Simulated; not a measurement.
## Sensitivity of the gradients in GaN with Mn replacing Ga to the input

Cell: a supercell of GaN (wurtzite type, P6_3mc) built from an entry of the Crystallography Open Database (COD), with the ions relaxed around the defect (PBE).

Space group P3m1 (No. 156); a = 6.3600, c = 10.3320 Å, γ = 120.00°.

```
site  Wyckoff  site symmetry       x       y       z
  Mn       1a            3m.  0.0000  0.0000  0.9978
 Ga2       1a            3m.  0.0000  0.0000  0.4994
 Ga3       3d            .m.  0.9955  0.4977  0.0016
 Ga4       3d            .m.  0.0002  0.5001  0.4991
 Ga9       3d            .m.  0.1683  0.8317  0.2490
Ga10       3d            .m.  0.1665  0.8335  0.7480
Ga15       1c            3m.  0.6667  0.3333  0.2520
Ga16       1c            3m.  0.6667  0.3333  0.7484
 N17       1a            3m.  0.0000  0.0000  0.1773
 N18       1a            3m.  0.0000  0.0000  0.6885
 N19       3d            .m.  0.9990  0.4995  0.1883
 N20       3d            .m.  0.0008  0.5004  0.6891
 N25       3d            .m.  0.1661  0.8340  0.4368
 N26       3d            .m.  0.1635  0.8365  0.9414
 N31       1c            3m.  0.6667  0.3333  0.4396
 N32       1c            3m.  0.6667  0.3333  0.9371
```

One atom of each set is listed.

Reference run. Method: Kohn–Sham DFT, PBE, plane waves and PAW, scalar-relativistic, collinear spin, 420 eV cutoff, Γ-centred 4×4×2 k-points, Fermi–Dirac smearing 0.01 eV, cell charge +1. Start moments as typed (μB): 3 on each Mn, none on the rest.

(1) The input is changed as follows: `scf.eigensolver.kind`: not typed → davidson; `basis.precision`: not typed → f64; `hamiltonian.hubbard`: not typed → {sites: [{species: Mn, l: d, u_eff: 8.0}], double_counting: fll}; `crystal.symmetry`: not typed → {detect: false}. What happens to V_zz (10²¹ V/m²) and η?

Results:

(1) 

| site | V_zz reference | η reference | V_zz changed | η changed |
| --- | --- | --- | --- | --- |
| Mn | 5.95 | 0.00 | 4.68 | 0.00 |
| Ga3 | -3.14 | 0.72 | -2.62 | 0.76 |
| Ga9 | 4.16 | 0.16 | 3.65 | 0.22 |
| Ga10 | 4.70 | 0.03 | 4.17 | 0.03 |
| Ga15 | -0.65 | 0.00 | -0.53 | 0.00 |
| Ga16 | 1.16 | 0.00 | 1.09 | 0.00 |
| N17 | 1.67 | 0.00 | 2.36 | 0.00 |
| N19 | -0.18 | 0.51 | -0.19 | 0.34 |
| N20 | -0.33 | 0.28 | -0.33 | 0.07 |
| N25 | 0.74 | 0.11 | 0.80 | 0.12 |
| N26 | 0.43 | 0.94 | 0.62 | 0.47 |
| N32 | -0.33 | 0.00 | -0.27 | 0.00 |

The largest change of V_zz is on Mn, from 5.95 to 4.68. In per cent, |V_zz| changes by -21 on Mn, -16 to -11 on Ga (all sites that start above 2). Where |V_zz| stays above 0.1 and the axes keep their order, η moves most on N26, from 0.94 to 0.47. On N20 V_xx and V_yy change places (or their axes turn by over 50°), so the two values of η hide a larger change. The table leaves out 4 of the 16 sites, with |V_zz| up to 1.16; their tensors move by 0.07 at most along any direction. The statements above cover all sites. At these positions, which the reference run relaxed to, the changed run has forces up to 2.6 eV/Å, so its atoms aren't at their own equilibrium. The absolute magnetisation of the cell goes from 3.3 to 5.5 μB. New warnings: filled band counts differ across k points.

On the reference run: The defect repeats with the cell of 32 atoms, so it feels its images: sites between two images don't show the values beside a lone defect, and zeros or small values of η there can come from the images' arrangement. Ga and N carry a gradient in the pure host already, so the values there aren't the defect's effect alone. The centre was started off its lattice site, so that it could distort. A uniform background compensates the cell's charge. The defect cell has no gap above 0.1 eV on its mesh, so the values can hang on the smearing and the k-mesh. The cell keeps the host's lattice, and with the defect in it the PBE pressure is 8 GPa (in a charged cell this depends on the convention for the mean potential).

Run times: of two timed runs behind this (inputs of 32 atoms), the shorter took 3.6 min of wall time and the longer 9.4 min, on 4 threads of Arm Neoverse V1 or Intel Xeon Platinum 8488C (Sapphire Rapids). Launch command: `dft run input.yaml --threads 4 --pin off --max-ram 10240MiB --backend cpu --events-out ev --progress --plain --runs-dir out`. The machines were shared, and the program was a development build.
